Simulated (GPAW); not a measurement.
Write an ASE script for GPAW 26.7.0 that does the following.

```yaml
Task: relaxation of cell and atoms
Functional: PBEsol
Dispersion: D4
Potentials_or_basis: PAW data sets generated in the run's folder for this functional
Cutoff: 800 eV
Basis: pw
k_mesh: 8 × 8 × 8
Occupations: fermi-dirac, width 0.05 eV
Spin: no spin polarisation
Maxiter: 150
Optimizer: BFGS
Fmax: 0.02 eV/Å
Max_steps: 60
Convergence: density=1e-05 forces=0.0001
```

The system is NaCl.

```xyz
2
Lattice="0.0000 2.7941 2.7941 2.7941 0.0000 2.7941 2.7941 2.7941 0.0000" Properties=species:S:1:pos:R:3 pbc="T T T"
Cl    2.7941    2.7941    2.7941
Na    0.0000    0.0000    0.0000
```

The cell is a database's computed one.

These files were run (other wordings do the same):

run.py

```python
from ase import Atoms
from ase.calculators.mixing import SumCalculator
from ase.filters import FrechetCellFilter
from ase.io import write
from ase.optimize import BFGS
from dftd4.ase import DFTD4
from gpaw import GPAW, PW, setup_paths

setup_paths.insert(0, '.')

atoms = Atoms(['Cl', 'Na'],
              cell=[[0.0, 2.7940632177, 2.7940632177],
                    [2.7940632177, 0.0, 2.7940632177],
                    [2.7940632177, 2.7940632177, 0.0]],
              scaled_positions=[[0.5, 0.5, 0.5],
                                [0.0, 0.0, 0.0]],
              pbc=True)

calc = GPAW(mode=PW(800),
            xc='PBEsol',
            kpts={'size': (8, 8, 8), 'gamma': True},
            occupations={'name': 'fermi-dirac', 'width': 0.05},
            nbands=15,
            convergence={'density': 1e-05, 'forces': 0.0001},
            maxiter=150,
            txt='gpaw.txt')
atoms.calc = SumCalculator([calc, DFTD4(method='pbesol')])
opt = BFGS(FrechetCellFilter(atoms), trajectory='relax.traj', logfile='-')
done = opt.run(fmax=0.02, steps=60)
calc.write('gs.gpw')
write('result.traj', atoms)
print('Converged:', done)
print('Cell:', atoms.cell.cellpar().round(4))
print('Volume:', round(atoms.get_volume(), 4))
print(atoms.get_scaled_positions().round(5))
```

Potentials or basis: PAW data sets generated in the run's folder for this functional, pw.

The run is started by

```bash
$ gpaw-setup -f PBEsol Cl Na
$ OMP_NUM_THREADS=1 python run.py
```

Results of the run:

```
Relaxed volume                         : 21.67 Å³/atom
Relaxed cell                           : a = 3.943 Å, b = 3.943 Å, c = 3.943 Å, α = 60.00°, β = 60.00°, γ = 60.00°
Space group after relaxing (to 0.05 Å) : Fm-3m (No. 225)
Energy gained by relaxing              : 0.1 meV/atom
Ionic steps                            : 3
Pressure after relaxing                : 0.0 GPa
Band gap on the k mesh                 : 5.07 eV, direct
Dispersion energy per atom             : -0.060 eV
```

Caveat: the real-space grid changes only in steps as the cell moves.

Wall time 79 s on 1 thread of Arm Neoverse V2 (shared host), peak memory 0.24 GiB.
